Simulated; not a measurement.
# Bands of YbS

```
Yb S
1.0
     0.00000    2.83850    2.83850
     2.83850    0.00000    2.83850
     2.83850    2.83850    0.00000
Yb S
1 1
Direct
  0.50000 0.50000 0.50000
  0.00000 0.00000 0.00000
```

Atoms are numbered in the order listed.

The cell comes from COD entry 1538573, which wasn't checked; take it as a given geometry.

Semilocal functionals without a Hubbard term describe localised f shells poorly; where the shell is localised, the real material differs.

No spin–orbit coupling, which matters for the heavy atoms here.

Level of theory: DFT, PBE, all-electron LAPW, scalar-relativistic.

Numerical set-up: a Γ-centred 11×11×11 k mesh, Fermi–Dirac smearing of 0.03 eV, basis error target 1 meV/atom, no spin polarisation.

Points in fractions of the reciprocal vectors of this cell: Γ (0, 0, 0), X (0.5, 0, 0.5), U (0.625, 0.25, 0.625), K (0.375, 0.375, 0.75), L (0.5, 0.5, 0.5), W (0.5, 0.25, 0.75). The path joins them by straight lines in the order Γ–X–U–K–Γ–L–W–X; legs that retrace an earlier one aren't tabulated. Energies are in eV from the Fermi level.

Question: Metal or insulator at this level of theory?

Answer: No gap opens: metallic or semimetallic.

Question: Tabulate bands 22 to 27, counted from the lowest band of the run, along the path.

Answer: 
```json
{"k (1/Å)": "0.00", "point": "Γ", "band 22": "0.01", "band 23": "0.01", "band 24": "0.01", "band 25": "1.01", "band 26": "1.66", "band 27": "1.66"}
{"k (1/Å)": "0.28", "point": "", "band 22": "-0.16", "band 23": "-0.07", "band 24": "-0.07", "band 25": "1.22", "band 26": "1.67", "band 27": "2.42"}
{"k (1/Å)": "0.55", "point": "", "band 22": "-0.25", "band 23": "-0.11", "band 24": "-0.11", "band 25": "0.42", "band 26": "2.44", "band 27": "3.19"}
{"k (1/Å)": "0.83", "point": "", "band 22": "-0.27", "band 23": "-0.12", "band 24": "-0.11", "band 25": "-0.11", "band 26": "2.95", "band 27": "3.68"}
{"k (1/Å)": "1.11", "point": "X", "band 22": "-0.27", "band 23": "-0.23", "band 24": "-0.11", "band 25": "-0.11", "band 26": "2.71", "band 27": "3.90"}
{"k (1/Å)": "1.20", "point": "", "band 22": "-0.27", "band 23": "-0.23", "band 24": "-0.12", "band 25": "-0.05", "band 26": "2.83", "band 27": "4.00"}
{"k (1/Å)": "1.30", "point": "", "band 22": "-0.27", "band 23": "-0.23", "band 24": "-0.14", "band 25": "0.18", "band 26": "3.16", "band 27": "4.29"}
{"k (1/Å)": "1.40", "point": "", "band 22": "-0.27", "band 23": "-0.23", "band 24": "-0.17", "band 25": "0.59", "band 26": "3.61", "band 27": "4.75"}
{"k (1/Å)": "1.50", "point": "U", "band 22": "-0.27", "band 23": "-0.23", "band 24": "-0.19", "band 25": "1.12", "band 26": "3.99", "band 27": "4.60"}
{"k (1/Å)": "1.67", "point": "", "band 22": "-0.26", "band 23": "-0.23", "band 24": "-0.21", "band 25": "1.66", "band 26": "3.67", "band 27": "4.02"}
{"k (1/Å)": "1.84", "point": "", "band 22": "-0.26", "band 23": "-0.23", "band 24": "-0.21", "band 25": "2.56", "band 26": "2.59", "band 27": "3.95"}
{"k (1/Å)": "2.01", "point": "", "band 22": "-0.26", "band 23": "-0.23", "band 24": "-0.21", "band 25": "1.66", "band 26": "3.67", "band 27": "4.02"}
{"k (1/Å)": "2.18", "point": "K", "band 22": "-0.27", "band 23": "-0.23", "band 24": "-0.19", "band 25": "1.12", "band 26": "3.99", "band 27": "4.60"}
{"k (1/Å)": "2.47", "point": "", "band 22": "-0.26", "band 23": "-0.23", "band 24": "-0.22", "band 25": "3.24", "band 26": "3.25", "band 27": "3.79"}
{"k (1/Å)": "2.76", "point": "", "band 22": "-0.22", "band 23": "-0.22", "band 24": "-0.21", "band 25": "2.27", "band 26": "2.76", "band 27": "2.84"}
{"k (1/Å)": "3.06", "point": "", "band 22": "-0.15", "band 23": "-0.13", "band 24": "-0.10", "band 25": "1.77", "band 26": "1.81", "band 27": "1.95"}
{"k (1/Å)": "3.35", "point": "Γ", "band 22": "0.01", "band 23": "0.01", "band 24": "0.01", "band 25": "1.01", "band 26": "1.66", "band 27": "1.66"}
{"k (1/Å)": "3.59", "point": "", "band 22": "-0.12", "band 23": "-0.09", "band 24": "-0.09", "band 25": "1.49", "band 26": "1.98", "band 27": "1.98"}
{"k (1/Å)": "3.83", "point": "", "band 22": "-0.21", "band 23": "-0.20", "band 24": "-0.20", "band 25": "1.78", "band 26": "2.79", "band 27": "2.79"}
{"k (1/Å)": "4.07", "point": "", "band 22": "-0.25", "band 23": "-0.23", "band 24": "-0.22", "band 25": "2.36", "band 26": "3.94", "band 27": "3.94"}
{"k (1/Å)": "4.31", "point": "L", "band 22": "-0.27", "band 23": "-0.23", "band 24": "-0.22", "band 25": "2.92", "band 26": "4.24", "band 27": "4.80"}
{"k (1/Å)": "4.50", "point": "", "band 22": "-0.27", "band 23": "-0.23", "band 24": "-0.22", "band 25": "2.87", "band 26": "3.84", "band 27": "4.85"}
{"k (1/Å)": "4.70", "point": "", "band 22": "-0.26", "band 23": "-0.23", "band 24": "-0.22", "band 25": "2.71", "band 26": "3.07", "band 27": "5.05"}
{"k (1/Å)": "4.90", "point": "", "band 22": "-0.26", "band 23": "-0.23", "band 24": "-0.21", "band 25": "2.56", "band 26": "2.59", "band 27": "3.95"}
{"k (1/Å)": "5.09", "point": "W", "band 22": "-0.26", "band 23": "-0.24", "band 24": "-0.21", "band 25": "2.51", "band 26": "2.51", "band 27": "3.43"}
{"k (1/Å)": "5.23", "point": "", "band 22": "-0.26", "band 23": "-0.24", "band 24": "-0.20", "band 25": "1.47", "band 26": "3.38", "band 27": "3.64"}
{"k (1/Å)": "5.37", "point": "", "band 22": "-0.27", "band 23": "-0.23", "band 24": "-0.17", "band 25": "0.60", "band 26": "3.21", "band 27": "4.75"}
{"k (1/Å)": "5.51", "point": "", "band 22": "-0.27", "band 23": "-0.23", "band 24": "-0.13", "band 25": "0.04", "band 26": "2.91", "band 27": "4.12"}
{"k (1/Å)": "5.64", "point": "X", "band 22": "-0.27", "band 23": "-0.23", "band 24": "-0.11", "band 25": "-0.11", "band 26": "2.71", "band 27": "3.90"}
```

The run behind this (2 atoms in its input) took 28 s on one thread (processor not recorded). The program was a development build.
